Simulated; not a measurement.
# CaO with Gd replacing Ca: Gradients and hyperfine constants around a point defect

Defect: Gd replacing Ca, cell charge +1, 54 atoms; a supercell of CaO (rock salt type, Fm-3m) built from a structure deposited in the COD, with the ions relaxed around the defect (PBE).

Space group Fm-3m (No. 225); a = 14.4390 Å.

| site | Wyckoff | site symmetry | x | y | z |
| --- | --- | --- | --- | --- | --- |
| Gd | 4a | m-3m | 0.0000 | 0.0000 | 0.0000 |
| Ca2 | 48h | m.m2 | 0.1682 | 0.1682 | 0.0000 |
| Ca5 | 32f | .3m | 0.3332 | 0.1668 | 0.1668 |
| Ca15 | 24e | 4m.m | 0.5000 | 0.5000 | 0.3339 |
| O28 | 32f | .3m | 0.1664 | 0.1664 | 0.1664 |
| O30 | 24e | 4m.m | 0.5000 | 0.5000 | 0.1625 |
| O32 | 48i | m.m2 | 0.5000 | 0.3334 | 0.3334 |
| O41 | 4b | m-3m | 0.5000 | 0.5000 | 0.5000 |

One atom of each set is listed; the run and its k-mesh use a cell of 54 atoms with edges of 10.21, 10.21, 10.21 Å.

Level of theory: DFT, PBE, plane waves and PAW, scalar-relativistic, collinear spin, 420 eV cutoff, Γ-centred 2×2×2 k-points, Fermi–Dirac smearing 0.01 eV, cell charge +1. Start moments as typed (μB): 7 on each Gd, none on the rest.

C_Q = eQV_zz/h, which is 24.18 MHz for Q = 1 b and V_zz = 10²¹ V/m²; η = (V_xx − V_yy)/V_zz.

Moments used: Q(157Gd) = 1350 mb; Q(17O) = -25.58 mb; Q(43Ca) = -40.80 mb.

A_iso = (2μ₀/3) g_e μB g_N μN ρ_s(0)/(2S h), the Fermi-contact part, from the all-electron spin density at the nucleus; none is given for heavy atoms that carry spin.

(1) What gradients do the nuclei at and around the defect feel?

Results:

(1) The cell carries 7 unpaired electrons (S = 7/2).

| site | atoms alike | distance (Å) | V_zz (10²¹ V/m²) | η | C_Q (MHz) | m (μB) | A_iso (MHz) |
| --- | --- | --- | --- | --- | --- | --- | --- |
| Gd | 1 | 0.00 | 0.00 | – | 0 | 6.80 | – |
| O30 | 6 | 2.35 | -0.21 | 0.00 | 0.133 | 0.00 | 0.4 (17O) |
| Ca2 | 12 | 3.44 | -0.40 | 0.84 | 0.392 | 0.00 | 0.0 (43Ca) |
| O28 | 8 | 4.16 | -0.011 | 0.00 | 0.007 | 0.00 | 0.0 (17O) |
| Ca15 | 6 | 4.82 | 0.85 | 0.00 | -0.834 | 0.00 | 0.0 (43Ca) |
| O32 | 12 | 5.38 | 0.15 | 0.29 | -0.090 | 0.00 | 0.0 (17O) |
| Ca5 | 8 | 5.89 | -0.009 | 0.00 | 0.009 | 0.00 | 0.0 (43Ca) |
| O41 | 1 | 7.22 | 0.00 | – | 0 | 0.00 | 0.0 (17O) |

In the pure host every site is cubic and has no gradient, so all of these come from the defect and its images; values under about 0.05 can also be noise of the relaxation.

The impurity has 6 O at 2.35 Å.

The defect repeats with the cell of 54 atoms, so it feels its images. O32, Ca5 and O41 lie about as near to a second image as to the first, so V_zz and η there (zeros too) aren't those beside a lone defect. The relaxation keeps the site symmetry m-3m of the start, so the impurity can't leave its site; a start off the site could end lower. A uniform background compensates the cell's charge. Without spin–orbit coupling the gradients at and beside Gd can be off by some per cent, at some sites by more. Semilocal functionals spread defect spins too far and underestimate core polarisation. Measured constants also hold orbital terms, which on transition-metal ions can be as large as the contact part and opposite in sign. On Gd A_iso is a small difference of large parts, and can be wrong severalfold and even in sign.

Time and hardware: a run of the calculation behind this (54 atoms in its input) needed 72 s of wall time on 4 threads of Intel Xeon 6975P-C (Granite Rapids), with a peak memory of 4.2 GiB. The command was `dft run input.yaml --threads 4 --pin off --max-ram 8192MiB --backend cpu --events-out ev --progress --plain --runs-dir out`. The machine was shared, and the program was a development build.
